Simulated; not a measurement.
MnPt3: single point with r2SCAN+U

MnPt3:

```
Pt Mn
1.0
     3.90000    3.90000    0.00000
    -3.90000    3.90000    0.00000
     0.00000    0.00000    3.90000
Pt Mn
6 2
Direct
  0.50000 0.00000 0.00000
  0.00000 0.50000 0.00000
  0.25000 0.75000 0.50000
  0.75000 0.25000 0.50000
  0.25000 0.25000 0.50000
  0.75000 0.75000 0.50000
  0.00000 0.00000 0.00000
  0.50000 0.50000 0.00000
```

The cell isn't the ideal one: another cell of the same crystal, with 8 atoms.

```
Program             : unnamed code
Task                : single point
Functional          : r2SCAN
Potentials or basis : built-in PAW
Cutoff              : 500 eV (not typed: the program's choice for these potentials)
k mesh              : 5 × 5 × 7
Occupations         : fermi-dirac, width 0.05 eV
Spin                : collinear spin, antiferromagnetic start
Starting moments    : [0.0, 0.0, 0.0, 0.0, 0.0, 0.0, 4.0, -4.0] μB
Hubbard terms       : Mn d U = 4 eV, Pt d U = 4 eV
Hubbard projectors  : ortho-atomic (the default)
Double counting     : fll (the default)
```

```
Pressure               : 12.0 GPa
Band gap on the k mesh : none (metal or under the smearing width)
Net moment             : 1.25 μB per cell
Absolute moment        : 10.95 μB per cell
Site moments           : Pt +0.23; Mn +4.50, -4.54 μB
```

Stress tensor (GPa, compression positive):
```
12.42  0.00  0.00
 0.00 12.42  0.00
 0.00  0.00 11.27
```

Levels at points of the mesh, in eV from the Fermi level:
Spin up:
| k point | band 66 | band 67 | band 68 | band 69 | band 70 | band 71 | band 72 | band 73 |
| --- | --- | --- | --- | --- | --- | --- | --- | --- |
| (0.00, 0.00, 0.00) | -0.47 | 0.16 | 0.16 | 0.19 | 0.88 | 2.41 | 2.41 | 2.75 |
Spin down:
| k point | band 66 | band 67 | band 68 | band 69 | band 70 | band 71 |
| --- | --- | --- | --- | --- | --- | --- |
| (0.00, 0.00, 0.00) | -0.15 | 0.90 | 0.98 | 1.00 | 1.00 | 2.63 |

Eigenvalues of the final occupation matrices:
```csv
site,spin,trace,eigenvalues
site 1,1,4.73,0.92 0.93 0.96 0.96 0.97
site 1,2,4.50,0.81 0.84 0.93 0.95 0.97
site 2,1,4.73,0.92 0.93 0.96 0.96 0.97
site 2,2,4.50,0.81 0.84 0.93 0.95 0.97
site 3,1,4.74,0.93 0.93 0.96 0.96 0.97
site 3,2,4.51,0.82 0.83 0.93 0.95 0.97
site 4,1,4.74,0.93 0.93 0.96 0.96 0.97
site 4,2,4.51,0.82 0.83 0.93 0.95 0.97
site 5,1,4.74,0.93 0.93 0.96 0.96 0.97
site 5,2,4.51,0.82 0.83 0.93 0.95 0.97
site 6,1,4.74,0.93 0.93 0.96 0.96 0.97
site 6,2,4.51,0.82 0.83 0.93 0.95 0.97
```

Wall time 5.5 min on 4 threads of Arm Neoverse V1 (shared host), peak memory 2.6 GiB.

Caveat: the magnetic or orbital state may not be the lowest; the PAW data sets come from PBE, with cores solved anew for the run's functional, which leaves a small shift of forces and pressure; the U is typed as a test and isn't derived for this compound; the starting moments weren't kept. The run has no spin-orbit coupling, so splittings on Pt are missing.
